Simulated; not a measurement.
Cd2SnO4 (Fd-3m) from a database of computed structures was relaxed with 3 functionals, cell and atoms free, the symmetry of the start kept (meshes: PBE 4×4×4, r2SCAN 4×4×4, PBEsol 4×4×4). Spin-unpolarised throughout; all numbers are computed.

The PBEsol result:
```cif
data_structure
_symmetry_space_group_name_H-M 'Fd-3m:1'
_symmetry_Int_Tables_number 227
_cell_length_a 9.1762
_cell_length_b 9.1762
_cell_length_c 9.1762
_cell_angle_alpha 90.000
_cell_angle_beta 90.000
_cell_angle_gamma 90.000
_cell_volume 772.67
loop_
_atom_site_label
_atom_site_type_symbol
_atom_site_symmetry_multiplicity
_atom_site_Wyckoff_symbol
_atom_site_fract_x
_atom_site_fract_y
_atom_site_fract_z
_atom_site_occupancy
Cd1 Cd 16 c 0.62500 0.87500 0.37500 1
Sn1 Sn 8 b 0.00000 0.00000 0.50000 1
O1 O 32 e 0.37510 0.12490 0.12490 1
```

The symmetry is Fd-3m (No. 227, cubic); conventional cell a = 9.176 Å, 13.80 Å³ an atom. Cd is surrounded by 6 O at 2.29 Å; Sn is surrounded by 4 O at 1.99 Å; O is surrounded by 1 Sn at 1.99 Å and 3 Cd at 2.29 Å.

Problem. Order the functionals by the relaxed volume, smallest first.
A. r2SCAN
B. PBEsol
C. PBE

Solution. B (13.80 Å³/atom), A (13.87 Å³/atom), C (14.40 Å³/atom).

Problem. How does the cell change with PBE?

Solution. a = 9.309 Å; the volume differs by +4.4 % from PBEsol's. Around Cd lie 6 O at 2.33 Å; around Sn lie 4 O at 2.00 Å; around O lie 1 Sn at 2.00 Å and 3 Cd at 2.33 Å.

Problem. How does the cell change with r2SCAN?

Solution. a = 9.192 Å; the volume differs by +0.5 % from PBEsol's. Around Cd lie 6 O at 2.31 Å; around Sn lie 4 O at 1.98 Å; around O lie 1 Sn at 1.98 Å and 3 Cd at 2.31 Å.

Problem. Held at the r2SCAN cell, what mean stress does PBE find, and does its sign point to its own minimum?

Solution. Yes. PBE +5.37 GPa, and its relaxed volume is +3.9 % from r2SCAN's. Compression counts positive, so a positive stress asks for a larger cell.

Wall times with 14 atoms in the input: PBEsol relaxation, 8.1 s; PBE band structure, 8.8 s; PBE relaxation, 13 s; r2SCAN relaxation, 14 s. They ran on one NVIDIA H100 GPU, with 2 threads of AMD EPYC 7R13 (Zen 3). This isn't a like-for-like benchmark. The hosts were shared with other jobs. The program was a development build.
